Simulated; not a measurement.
**TiAg under changes of volume**

One of the cells (17.144 Å³/atom); the others are scaled copies at fixed shape and fractional positions:

```
Ag Ti
1.0
     2.90381    0.00000    0.00000
     0.00000    2.90381    0.00000
     0.00000    0.00000    8.13270
Ag Ti
2 2
Direct
  0.50000 0.00000 0.62675
  0.00000 0.50000 0.37325
  0.50000 0.00000 0.11651
  0.00000 0.50000 0.88349
```

The cell comes from a database or a generator and needn't be the stable form of this composition.

| Item | Value |
| --- | --- |
| Program | unnamed code |
| Functional | r2SCAN |
| Potentials or basis | built-in PAW |
| Cutoff | 500 eV (not typed: the program's choice for these potentials) |
| k mesh | 9 × 9 × 4 |
| Occupations | fermi-dirac, width 0.05 eV |
| Spin | no spin polarisation |

```tsv
volume (Å³/atom)	energy over the lowest point (meV/atom)	pressure (GPa)	largest force (eV/Å)
16.115	23.27	8.0	0.020
16.458	9.53	4.9	0.055
16.801	1.98	2.2	0.107
17.144	0.00	-0.3	0.158
17.487	2.98	-2.4	0.208
17.830	10.39	-4.4	0.257
18.173	?	?	?
```

What does the run at 18.173 Å³/atom give?

Energy over the lowest point 21.75 meV/atom; pressure -6.1 GPa; largest force 0.304 eV/Å.

Worked out: A Birch-Murnaghan fit of order 3 (a polynomial in V^(-2/3)) to the other rows has its minimum at 17.10 Å³/atom with B0 = V·E''(V) = 117 GPa and B' = 4.6 at fixed shape and positions, which overstates the stiffness. It gives 21.78 meV/atom at 18.173 Å³/atom, against the run's 21.75, and -dE/dV = -6.2 GPa, against -6.1.

Energies are extrapolated to zero smearing.

Caveats: the PAW data sets come from PBE, with cores solved anew for the run's functional, which leaves a small shift of forces and pressure.

Run times: 7 timed runs behind this (r2SCAN single point; inputs of 4 atoms) took 6.8 to 8.2 s of wall time each (median 7.2 s), on 2 threads of Arm Neoverse V2. Launch command: `dft run input.yaml --threads 2 --pin off --max-ram 5632MiB --backend cpu --events-out ev --progress --plain --runs-dir out`. The hosts were shared, and the program was a development build.
